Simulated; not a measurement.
Runs of the program on SiO2 (Cristobalite). It takes space group P4_12_12 (No. 92, tetragonal). The conventional cell has a = 4.982 Å, b = 4.982 Å, c = 6.963 Å, α = 90.00°, β = 90.00°, γ = 90.00°. Si (site symmetry 2) has 4 O at 1.60 to 1.61 Å as nearest neighbours. O (site symmetry 1) has 2 Si at 1.60 to 1.61 Å as nearest neighbours.

| task | level | potentials or basis | cell | k mesh | cutoff (eV) | points for each segment of the path | mesh quality | gap on the mesh (eV) | pressure (GPa) | largest force (eV/Å) |
| --- | --- | --- | --- | --- | --- | --- | --- | --- | --- | --- |
| single point | PBE | built-in PAW | as given | 3 × 3 × 2 | 420 | - | coarse | 5.76 | 6.3 | 0.41 |
| band structure | r2SCAN | built-in PAW | as given | 6 × 6 × 4 | 500 | 10 | not flagged | 6.37 | 1.7 | 0.18 |
| band structure | PBE | NC | as given | 6 × 6 × 4 | 1240 | 10 | not flagged | (a) | 6.4 | 0.41 |
| relaxation of cell and atoms | PBEsol+D3(BJ) | built-in PAW | relaxed | 6 × 6 × 4 | 420 | - | not flagged | 5.66 | 0.0 | - |
| band structure | LDA | built-in PAW | as given | 6 × 6 × 4 | 420 | 10 | not flagged | 5.52 | 0.0 | 0.15 |
| single point | PBE | built-in PAW | as given | 6 × 6 × 4 | 800 | - | not flagged | 5.76 | 6.3 | 0.41 |
| band structure | PBEsol | built-in PAW | as given | 6 × 6 × 4 | 420 | 10 | not flagged | 5.71 | 3.9 | (b) |
| single point | PBE | built-in PAW | as given | 6 × 6 × 4 | 250 | - | not flagged | 5.53 | 8.7 | 0.60 |

Alike in all rows: no spin polarisation; smearing fermi-dirac 0.05 eV.

Q: Estimate the missing entries.

A: (a) 5.77; (b) 0.30.

Caveats: some runs use coarse meshes; the cell was measured hot, at 340 K (some runs); the PAW data sets come from PBE, with cores solved anew for the run's functional, which leaves a small shift of forces and pressure (some runs); odd divisions of the mesh miss points on the zone boundary, where band edges often lie, so the gap on the mesh can be too wide (some runs); the plane-wave basis is chosen anew once the cell has moved, so the energies of steps on either side of that aren't comparable (some runs); the pressure holds a Pulay correction of +63.7 GPa for the finite cutoff (some runs); the cutoff lies under the one recommended for these potentials (some runs).

A k mesh can miss the band edges.

Wall times with 12 atoms in the input: PBE single point (3 runs), 1.3 to 9.3 s each; PBEsol band structure, 38 s; LDA band structure, 47 s; r2SCAN band structure, 49 s; PBEsol+D3(BJ) cell relaxation, 83 s; PBE band structure, 1.8 min. They ran on 4 threads of Arm Neoverse V1 or Arm Neoverse V2. Launch command: `dft run input.yaml --threads 4 --pin off --max-ram 11264MiB --backend cpu --events-out ev --progress --plain --runs-dir out`. This isn't a like-for-like benchmark. The hosts were shared with other jobs. The program was a development build.
